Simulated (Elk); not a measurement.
## Rh: equation of state with LDA

**Measured values to compare with.**

From “Thermal equation of state of rhodium characterized by XRD in a resistively heated diamond anvil cell”, 2024, pmc:11535440, for a bulk crystal of Rh: bulk modulus 264 ± 1 GPa.

Rh:

```
Rh
1.0
     0.00000    1.89785    1.89785
     1.89785    0.00000    1.89785
     1.89785    1.89785    0.00000
Rh
1
Direct
  0.00000 0.00000 0.00000
```

* Program: Elk 11.2.3 (patched build)
* Task: equation of state
* Functional: LDA
* Potentials or basis: APW+lo converged
* rgkmax: 10
* k mesh: 12 × 12 × 12
* Occupations: fermi-dirac, width 0.05 eV
* Spin: no spin polarisation
* Muffin-tin radii: Rh 2.37 bohr
* gmaxvr: 20
* lmaxapw: 10
* lmaxo: 8
* nrmtscf: 1.5
* nxlo: 2
* lorbcnd: yes
* nempty: 8
* epspot: 1e-06
* epsengy: 1e-05
* maxscl: 120
* tforce: yes

```yaml
Equilibrium_volume: 13.22 Å³/atom
Bulk_modulus: 319 GPa
Pressure_derivative_of_the_bulk_modulus: 5.1
```

Energy against volume, from the lowest point:
| volume (Å³/atom) | energy (meV/atom) |
| --- | --- |
| 12.851 | 10.05 |
| 13.125 | 0.00 |
| 13.398 | 1.76 |
| 13.671 | 13.87 |
| 13.945 | 35.12 |
| 14.218 | 64.41 |
| 14.492 | 100.83 |

All runs of the series together: 110 s on 4 threads of Arm Neoverse N1, with other jobs on the host.

Against the measured bulk modulus of Rh, 264 GPa (quoted in “Thermal equation of state of rhodium characterized by XRD in a resistively heated diamond anvil cell”, 2024, pmc:11535440), the calculated 319 GPa is off by +20.8 %. The fit is for a static lattice scaled at fixed shape and fixed fractional positions.

LDA usually gives volumes a few per cent too small.
